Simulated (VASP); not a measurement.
Crystal: BiClO.

```
Bi Cl O
1.0
     3.88551    0.00000    0.00000
     0.00000    3.88551    0.00000
     0.00000    0.00000    7.34890
Bi Cl O
2 2 2
Cartesian
  0.0000 1.9428 4.9308
  1.9428 0.0000 2.4181
  1.9428 0.0000 6.2671
  0.0000 1.9428 1.0818
  1.9428 1.9428 3.6745
  0.0000 0.0000 3.6745
```

```yaml
Program: VASP 6.6.1
Task: relaxation of cell and atoms
Functional: PBE
Potentials_or_basis: VASP PAW PBE potentials, release 64 (Bi_d_GW, Cl_GW, O_GW)
Cutoff: 680 eV
k_mesh: 7 × 7 × 4
Occupations: fermi-dirac, width 0.05 eV
Spin: no spin polarisation
```

At the start: pressure 4.1 GPa; volume 18.49 Å³/atom.

Question: Where does the relaxation end?

Answer: Over 17 steps the energy falls by 14.2 meV/atom and the volume is 20.27 Å³/atom (+9.6 %); space group P4/nmm (No. 129, to 0.05 Å).

The path:
```tsv
step	energy change (eV)	largest force (eV/Å)	pressure (GPa)	volume (Å³)
1	0.0000	0.3469	4.13	110.95
2	-0.0167	0.6813	-2.73	118.78
3	-0.0547	0.2397	0.15	115.11
4	-0.0593	0.1243	0.08	115.63
5	-0.0619	0.1130	0.00	116.29
6	-0.0620	0.1225	-0.03	116.44
7	-0.0660	0.1148	0.02	116.76
8	-0.0747	0.0971	0.20	117.71
9	-0.0775	0.0668	0.72	119.53
10	-0.0786	0.0713	0.54	118.97
11	-0.0810	0.0770	-0.04	120.18
12	-0.0811	0.1024	-0.23	120.53
13	-0.0829	0.0654	-0.23	120.97
14	-0.0843	0.0411	-0.23	121.89
15	-0.0849	0.0582	0.14	121.47
16	-0.0849	0.0522	0.09	121.54
17	-0.0851	0.0133	0.02	121.60
```

Final structure:
```
Bi Cl O
1.0
     3.91441    0.00000    0.00000
     0.00000    3.91441    0.00000
     0.00000    0.00000    7.93594
Bi Cl O
2 2 2
Direct
  0.00000 0.50000 0.66095
  0.50000 0.00000 0.33905
  0.50000 0.00000 0.83514
  0.00000 0.50000 0.16486
  0.50000 0.50000 0.50000
  0.00000 0.00000 0.50000
```

The cell as given is a measured one (18.49 Å³/atom); PBE puts the equilibrium volume +9.6 % from it, thermal expansion not counted.

Timing: the PBE cell relaxation behind this (6 atoms in its input) took 18 min on one MPI rank of Intel Xeon 6975P-C (Granite Rapids). The command was `mpirun -np 1 vasp_std > vasp.out`. The host was shared with other jobs.
